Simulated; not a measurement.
## SnO: the effect of functional

The system is SnO.

```xyz
4
Lattice="3.7358 0.0000 0.0000 0.0000 3.7358 0.0000 0.0000 0.0000 4.7872" Properties=species:S:1:pos:R:3 pbc="T T T"
Sn    1.8679    0.0000    3.6604
Sn    0.0000    1.8679    1.1268
O     0.0000    0.0000    0.0000
O     1.8679    1.8679    0.0000
```

The cell is a database's computed one.

The cell isn't the ideal one: volume scaled by 0.94.

Alike in all runs:

* Program: an electronic-structure code
* Task: single point
* Potentials or basis: all-electron LAPW, scalar-relativistic
* Cutoff: 333 eV (chosen from the basis error)
* Basis error allowed: 0.002 eV/atom
* k mesh: 7 × 7 × 6
* Occupations: fermi-dirac, width 0.05 eV
* Spin: no spin polarisation

```tsv
functional	gap on the mesh (eV)	pressure (GPa)	largest force (eV/Å)
LDA	?	?	?
PBEsol	0.13	6.0	1.00
r2SCAN	0.23	6.4	0.81
```

Task: What does the run with functional LDA give?

Result: gap on the mesh 0.25 eV; pressure 3.0 GPa; largest force 0.67 eV/Å.

Caveats: spin-orbit coupling is left out, which moves the levels of the heavy elements; an odd mesh through Γ misses points on the zone boundary, where band edges often lie; forces of over 1 eV/Å show positions far from the minimum, so gaps and moduli don't describe the material at rest (some runs).

Wall times with 4 atoms in the input: LDA single point, 17 s; PBEsol single point, 18 s; r2SCAN single point, 21 s. They ran on 2 threads of Arm Neoverse V2. Launch command: `dft run input.yaml --threads 2 --pin off --max-ram 6144MiB --backend cpu --events-out ev --progress --plain --runs-dir out`. Each time covers all that its run computed. The hosts were shared, and the program was a development build.
